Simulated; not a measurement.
Bands of TiZn$_{3}$

```
CELL_PARAMETERS angstrom
3.93220 0.00000 0.00000
0.00000 3.93220 0.00000
0.00000 0.00000 3.93220
ATOMIC_POSITIONS crystal
Ti 0.00000 0.00000 0.00000
Zn 0.00000 0.50000 0.50000
Zn 0.50000 0.00000 0.50000
Zn 0.50000 0.50000 0.00000
```

Atoms are numbered in the order listed.

The cell is COD entry 1527931, as deposited and not checked against the literature; nothing was relaxed.

Method: DFT, PBE, all-electron LAPW, scalar-relativistic.

Settings: a Γ-centred 9×9×9 k mesh, Fermi–Dirac smearing of 0.05 eV, basis error target 1 meV/atom, no spin polarisation.

Points in fractions of the reciprocal vectors of this cell: Γ (0, 0, 0), X (0, 0.5, 0), M (0.5, 0.5, 0), R (0.5, 0.5, 0.5). The path joins them by straight lines in the order Γ–X–M–Γ–R–X–R–M; legs that retrace an earlier one aren't tabulated. Energies are in eV from the Fermi level.

Problem. Is there a gap?

Solution. none: bands cross the Fermi level, a metal.

Problem. List the levels between -8 and 3.5 eV at the symmetry points.

Solution. 
Γ: -7.57, -7.42 (×3), -7.37 (×2), -6.75 (×3), -6.49 (×2), -6.29, -6.22 (×3), -0.73 (×2), 0.26 (×3), 1.49 (×3)
X: -7.59, -7.28 (×2), -7.03 (×2), -7.00, -6.96, -6.88, -6.87 (×2), -6.63 (×2), -6.56, -6.45, -6.24, -6.22, -6.01, -0.38 (×2), -0.36, 1.48, 1.59, 3.46
M: -7.18 (×2), -7.09, -7.03, -6.98, -6.92, -6.86 (×2), -6.83 (×2), -6.71 (×2), -6.69, -6.59, -6.56, -5.23, -3.55 (×2), -3.01, 0.24 (×2), 1.65, 2.07, 2.28
R: -7.50 (×3), -7.44, -6.96 (×3), -6.73 (×3), -6.63 (×2), -6.28 (×3), -2.38 (×3), -2.37, -1.40 (×3), 1.85 (×2)

The run behind this (4 atoms in its input) took 34 s of wall time on one thread of Intel Xeon Platinum 8488C (Sapphire Rapids), with a peak memory of 0.46 GiB. The command was `dft run input.yaml --threads 1 --pin off --max-ram 4096MiB --backend cpu --events-out ev --progress --plain --runs-dir out`. The host was shared with other jobs. The program was a development build.
